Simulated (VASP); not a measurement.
# ZrSe2 (P-3m1) in VASP: single point with PBE0

Aim: the single point of ZrSe2 with PBE0.

All numbers are computed with VASP 6.6.1; they aren't measurements. Logs are shortened: lines on timing, memory, paths and dates and some standing lists are left out, and cuts for length are marked.

**What was measured.**

From “Stress-Tuned Optical Transitions in Layered 1T-MX2 (M= Hf, Zr, Sn; X= S, Se) Crystals”, 2022, arxiv:2210.12074, for a bulk crystal of ZrSe2: band gap 1.2 eV (indirect).

The results are compared with them further down.

### 1 The cell of the first run

The structure is trigonal, space group P-3m1 (No. 164). The conventional cell has a = 3.798 Å, b = 3.798 Å, c = 6.192 Å, α = 90.00°, β = 90.00°, γ = 120.00°. Zr (site symmetry -3m) has 6 Se at 2.69 Å within 3.5 Å. Within 3.5 Å of Se (site symmetry 3m) lie 3 Zr at 2.69 Å.

### 2 Single point, PBE0

Input file POSCAR:

```
ZrSe2
1.0
    3.7980000000      0.0000000000      0.0000000000
   -1.8990000000      3.2891644836      0.0000000000
    0.0000000000      0.0000000000      6.1920000000
Zr Se
1 2
Direct
    0.0000000000      0.0000000000      0.0000000000
    0.3333333333      0.6666666667      0.2514199032
    0.6666666667      0.3333333333      0.7485800968
```

Input file INCAR.step1:

```
SYSTEM = ZrSe2
PREC = Accurate
ENCUT = 400
EDIFF = 1E-5
ISMEAR = 0
SIGMA = 0.02
LREAL = .False.
LASPH = .True.
NELM = 120
ALGO = Normal
ISIF = 2
LWAVE = .True.
LCHARG = .False.
GGA = PE
NBANDS = 19
GGA_COMPAT = .False.
LUSENCCL = .False.
```

Input file INCAR.step2:

```
SYSTEM = ZrSe2
PREC = Accurate
ENCUT = 400
EDIFF = 1E-6
ISMEAR = 0
SIGMA = 0.02
LREAL = .False.
LASPH = .True.
NELM = 120
ALGO = Normal
ISIF = 2
LWAVE = .False.
LCHARG = .False.
GGA = PE
LHFCALC = .True.
AEXX = 0.25
PRECFOCK = Normal
ISTART = 1
NBANDS = 19
GGA_COMPAT = .False.
LUSENCCL = .False.
```

Input file KPOINTS:

```
Automatic mesh
0
Gamma
  6 6 4
  0 0 0
```

Potentials or basis: VASP PAW PBE potentials, release 64 (Zr_sv, Se).

Started as:

```
$ cat potpaw_PBE.64/Zr_sv/POTCAR potpaw_PBE.64/Se/POTCAR > POTCAR
$ cp INCAR.step1 INCAR
$ mpirun -np 1 vasp_std > vasp.out
$ cp INCAR.step2 INCAR
$ mpirun -np 1 vasp_std > vasp.out
```

OUTCAR:

```text
SYSTEM = ZrSe2
   PREC = Accurate
   ENCUT = 400
   EDIFF = 1E-6
   ISMEAR = 0
   LREAL = .False.
   LASPH = .True.
   NELM = 120
   ISIF = 2
   GGA = PE
   LHFCALC = .True.
   AEXX = 0.25
   PRECFOCK = Normal
   ISTART = 1

 ion  position               nearest neighbor table
   1  0.000  0.000  0.000-   2 2.69   3 2.69   3 2.69   2 2.69   3 2.69   2 2.69
   2  0.333  0.667  0.251-   1 2.69   1 2.69   1 2.69
   3  0.667  0.333  0.749-   1 2.69   1 2.69   1 2.69

  LATTYP: Found a hexagonal cell.
 ALAT       =     3.7980000000
 C/A-ratio  =     1.6303317536

  Lattice vectors:

 A1 = (   3.7980000000,   0.0000000000,   0.0000000000)
 A2 = (  -1.8990000000,   3.2891644836,   0.0000000000)
 A3 = (   0.0000000000,   0.0000000000,   6.1920000000)

Analysis of symmetry for initial positions (statically):
=====================================================================
 Subroutine PRICEL returns:
 Original cell was already a primitive cell.

 Routine SETGRP: Setting up the symmetry group for a
 hexagonal supercell.

 Subroutine GETGRP returns: Found 12 space group operations
 (whereof 12 operations were pure point group operations)
 out of a pool of 24 trial point group operations.

The static configuration has the point symmetry D_3d.

Analysis of symmetry for dynamics (positions and initial velocities):
=====================================================================
 Subroutine PRICEL returns:
 Original cell was already a primitive cell.

 Routine SETGRP: Setting up the symmetry group for a
 hexagonal supercell.

 Subroutine GETGRP returns: Found 12 space group operations
 (whereof 12 operations were pure point group operations)
 out of a pool of 24 trial point group operations.

The dynamic configuration has the point symmetry D_3d.

 Subroutine INISYM returns: Found 12 space group operations
 (whereof 12 operations are pure point group operations),
 and found     1 'primitive' translations

----------------------------------------------------------------------------------------

                                     Primitive cell

  volume of cell :      77.3520

  direct lattice vectors                    reciprocal lattice vectors
     3.798000000  0.000000000  0.000000000     0.263296472  0.152014289 -0.000000000
    -1.899000000  3.289164484  0.000000000     0.000000000  0.304028578  0.000000000
     0.000000000  0.000000000  6.192000000     0.000000000 -0.000000000  0.161498708

  length of vectors
     3.798000000  3.798000000  6.192000000     0.304028578  0.304028578  0.161498708

  position of ions in fractional coordinates (direct lattice)
     0.000000000  0.000000000  0.000000000
     0.333333333  0.666666667  0.251419903
     0.666666667  0.333333333  0.748580097

  ion indices of the primitive-cell ions
   primitive index   ion index
                 1           1
                 2           2
                 3           3

----------------------------------------------------------------------------------------

 KPOINTS: Automatic mesh

Automatic generation of k-mesh.
 Grid dimensions read from file:
 generate k-points for:    6    6    4

 Generating k-lattice:

  Cartesian coordinates                     Fractional coordinates (reciprocal lattice)
     0.043882745  0.025335715 -0.000000000     0.166666667  0.000000000  0.000000000
     0.000000000  0.050671430  0.000000000     0.000000000  0.166666667  0.000000000
     0.000000000 -0.000000000  0.040374677     0.000000000  0.000000000  0.250000000

  Length of vectors
     0.050671430  0.050671430  0.040374677

  Shift w.r.t. Gamma in fractional coordinates (k-lattice)
     0.000000000  0.000000000  0.000000000

 Subroutine IBZKPT returns following result:
 ===========================================

 Found     24 irreducible k-points:

 Following reciprocal coordinates:
            Coordinates               Weight
  0.000000  0.000000  0.000000      1.000000
  0.166667  0.000000  0.000000      6.000000
  0.333333  0.000000  0.000000      6.000000
  0.500000  0.000000  0.000000      3.000000
  0.166667  0.166667  0.000000      6.000000
  0.333333  0.166667  0.000000     12.000000
[... 16 lines left out ...]
  0.333333  0.166667  0.500000     12.000000
  0.333333  0.333333  0.500000      2.000000
   k-points           NKPTS =     24   k-points in BZ     NKDIM =    144   number of bands    NBANDS=     19
   number of dos      NEDOS =    301   number of ions     NIONS =      3
   total plane-waves  NPLWV =  31360
   dimension x,y,z NGX =    28 NGY =   28 NGZ =   40
   dimension x,y,z NGXF=    56 NGYF=   56 NGZF=   80
   ions per type =               1   2
   NGX,Y,Z   is equivalent  to a cutoff of  12.26, 12.26, 10.74 a.u.
   NGXF,Y,Z  is equivalent  to a cutoff of  24.51, 24.51, 21.48 a.u.
 SYSTEM =  ZrSe2
   PREC   = accura    normal or accurate (medium, high low for compatibility)
   ISTART =      1    job   : 0-new  1-cont  2-samecut
   ICHARG =      0    charge: 1-file 2-atom 10-const
   ISPIN  =      1    spin polarized calculation?
   LNONCOLLINEAR =      F non collinear calculations
   LSORBIT =      F    spin-orbit coupling
   LASPH  =      T    aspherical Exc in radial PAW
   ENCUT  =  400.0 eV  29.40 Ry    5.42 a.u.   6.19  6.19 10.10*2*pi/ulx,y,z
   NELM   =    120;   NELMIN=  2; NELMDL=  0     # of ELM steps
   EDIFF  = 0.1E-05   stopping-criterion for ELM
   LREAL  =      F    real-space projection
   EDIFFG = 0.1E-04   stopping-criterion for IOM
   NSW    =      0    number of steps for IOM
   IBRION =     -1    ionic relax: 0-MD 1-quasi-New 2-CG
   NFREE  =      0    steps in history (QN), initial steepest desc. (CG)
   ISIF   =      2    stress and relaxation
   ISYM   =      3    0-nonsym 1-usesym 2-fastsym
   POTIM  = 0.5000    time-step for ionic-motion
   TEBEG  =    0.0;   TEEND  =   0.0 temperature during run
   PSTRESS=    0.0 pullay stress
   NELECT =      24.0000    total number of electrons
   NUPDOWN=      -1.0000    fix difference up-down
   EMIN   =  10.00;   EMAX   =-10.00  energy-range for DOS
   EFERMI =   0.00;   METHOD = LEGACY
   ISMEAR =     0;   SIGMA  =   0.02  broadening in eV -4-tet -1-fermi 0-gaus
   EFERMI_NEDOS =   21; number of points for ismear=-14 and -15
   IALGO  =     38    algorithm
   IMIX   =      1    mixing-type and parameters
     AMIX     =   0.40;   BMIX     =  1.00
     AMIX_MAG =   1.60;   BMIX_MAG =  1.00
  volume/ion in A,a.u.               =      25.78       174.00
  Fermi-wavevector in a.u.,A,eV,Ry     =   1.108293  2.094371 16.712230  1.228314
  Thomas-Fermi vector in A             =   2.244819
   LORBIT       =      0    0 simple, 1 ext, 2 COOP (PROOUT), +10 PAW based schemes
   GGA     = PE    functional components
   LHFCALC =     T    Hartree Fock is set to
   PRECFOCK=normal    Normal, Fast or Accurate (Low or Medium for compatibility)
   ENCUT4O =  -1.0   cutoff for four orbital integrals eV
   NKREDX  =     1    reduce k-point grid by
   NKREDY  =     1    reduce k-point grid by
   NKREDZ  =     1    reduce k-point grid by
   AEXX    =    0.2500 exact exchange contribution
   HFSCREEN=    0.0000 screening length (either q_TF or 0.3 A-1)
   HFSCREENC=   0.0000 screening length for correlation (either q_TF or 0.3 A-1)
   ENCUTFOCK=  -1.0 apply spherical cutoff to Coloumb kernel
   IVDW    =     0    specifies the selected vdW correction
   LEPSILON=     F    determine dielectric tensor
   LRPA    =     F    only Hartree local field effects (RPA)
 non-spin polarized calculation
 Gauss-broadening in eV      SIGMA  =   0.02
  energy-cutoff  :      400.00
  volume of cell :       77.35
 maximum number of plane-waves:      1424
 NGX is ok and might be reduce to    28
  NGX = 20; NGY = 20; NGZ = 32

 number of electron      24.0000001 magnetization

 Free energy of the ion-electron system (eV)
  ---------------------------------------------------
  ext. energy  EPLUGINS =         0.00000000
  ---------------------------------------------------
  free energy    TOTEN  =       -25.39370909 eV

  energy without entropy =      -25.39370909  energy(sigma->0) =      -25.39370909

 E-fermi :   3.5852     XC(G=0):  -7.4788

 val. band max:        3.4703718768   @ k =   0.0000   0.0000   0.0000
 cond. band min:       5.1562578814   @ k =   0.5000   0.0000   0.5000
 fundamental gap:      1.6858860046
 Fermi energy:         3.5851749463

 k-point     1 :       0.0000    0.0000    0.0000
  band No.  band energies     occupation
      1     -49.6916      2.00000
      2     -26.3327      2.00000
      3     -26.1975      2.00000
      4     -26.1975      2.00000
      5     -11.1343      2.00000
      6      -9.7032      2.00000
[... 11 lines left out ...]
     18       9.7909      0.00000
     19       9.9709      0.00000

 k-point     2 :       0.1667    0.0000    0.0000
  band No.  band energies     occupation
      1     -49.6881      2.00000
      2     -26.3207      2.00000
      3     -26.2534      2.00000
      4     -26.2099      2.00000
      5     -10.8609      2.00000
      6      -9.7317      2.00000
[... 11 lines left out ...]
     18      11.1295      0.00000
     19      11.7924      0.00000

 k-point     3 :       0.3333    0.0000    0.0000
  band No.  band energies     occupation
      1     -49.6810      2.00000
      2     -26.3639      2.00000
      3     -26.2957      2.00000
      4     -26.2341      2.00000
      5     -10.2647      2.00000
      6      -9.7713      2.00000
[... 11 lines left out ...]
     18      11.7240      0.00000
     19      12.3611      0.00000

 k-point     4 :       0.5000    0.0000    0.0000
  band No.  band energies     occupation
      1     -49.6775      2.00000
      2     -26.4180      2.00000
      3     -26.2834      2.00000
      4     -26.2460      2.00000
      5     -10.0055      2.00000
      6      -9.7024      2.00000
[... 407 lines left out ...]
     18      12.5897      0.00000
     19      12.9668      0.00000

 k-point    23 :       0.3333    0.1667    0.5000
  band No.  band energies     occupation
      1     -49.6775      2.00000
      2     -26.3889      2.00000
      3     -26.2848      2.00000
      4     -26.2746      2.00000
      5      -9.9989      2.00000
      6      -9.7044      2.00000
[... 11 lines left out ...]
     18      11.3530      0.00000
     19      12.1795      0.00000

 k-point    24 :       0.3333    0.3333    0.5000
  band No.  band energies     occupation
      1     -49.6758      2.00000
      2     -26.3488      2.00000
      3     -26.3488      2.00000
      4     -26.2784      2.00000
      5      -9.7702      2.00000
      6      -9.7702      2.00000
[... 11 lines left out ...]
     18      12.6661      0.00000
     19      12.6661      0.00000

------------------------ aborting loop because EDIFF is reached ----------------------------------------

  FORCE on cell =-STRESS in cart. coord.  units (eV):
  Direction    XX          YY          ZZ          XY          YZ          ZX
  --------------------------------------------------------------------------------------
  -------------------------------------------------------------------------------------
  Total       -0.0549311     -0.0549311      0.4149816      0.0000000      0.0000000      0.0000000
  in kB       -1.1377782     -1.1377782      8.5954357      0.0000000      0.0000000      0.0000000
  external PRESSURE =       2.1066265 kB  Pullay stress =       0.0000000 kB

 VOLUME and BASIS-vectors are now :
 -----------------------------------------------------------------------------
  energy-cutoff  :      400.00
  volume of cell :       77.35
      direct lattice vectors                 reciprocal lattice vectors
     3.798000000  0.000000000  0.000000000     0.263296472  0.152014289 -0.000000000
    -1.899000000  3.289164484  0.000000000     0.000000000  0.304028578  0.000000000
     0.000000000  0.000000000  6.192000000     0.000000000 -0.000000000  0.161498708

 POSITION                                       TOTAL-FORCE (eV/Angst)
 -----------------------------------------------------------------------------------
      0.00000      0.00000      0.00000        -0.000000      0.000000      0.000000
     -0.00000      2.19278      1.55679         0.000000      0.000000     -0.057408
      1.89900      1.09639      4.63521         0.000000     -0.000000      0.057408
 -----------------------------------------------------------------------------------
    total drift:                               -0.000000      0.000000      0.000000

  FREE ENERGIE OF THE ION-ELECTRON SYSTEM (eV)
  ---------------------------------------------------
  free  energy   TOTEN  =       -25.3937090928 eV

  energy  without entropy=      -25.3937090928  energy(sigma->0) =      -25.39370909
```

Run time: 57 min. Hardware: 1 × NVIDIA H100 80GB with 1 thread of AMD EPYC 7R13 (Zen 3), shared host; peak memory 1.3 GiB.

What came out:

| Property | Result |
| --- | --- |
| Free energy | -25.3937 eV |
| Pressure | 0.2 GPa |
| Largest force | 0.057 eV/Å |
| Band gap on the k mesh | 1.69 eV (least direct gap 2.48 eV) |

Forces on the atoms (eV/Å):
```
Zr   0.000  0.000  0.000
Se   0.000  0.000 -0.057
Se   0.000  0.000  0.057
```

Caveat: the PAW data sets were made with another functional, which shifts forces and pressure a little; this functional lacks dispersion, which binds layers or chains, so the pressure and a relaxed spacing across them are unreliable.

### 3 Comparison with measurements

Step 2. Measured gap of ZrSe2: 1.2 eV (indirect; quoted in “Stress-Tuned Optical Transitions in Layered 1T-MX2 (M= Hf, Zr, Sn; X= S, Se) Crystals”, 2022, arxiv:2210.12074). This calculation gives 1.69 eV (+0.49 eV). Spin-orbit coupling on Se, Zr is left out. The value is that of PBE0 on a finite k mesh, which can miss the band edges, without temperature or zero-point motion.
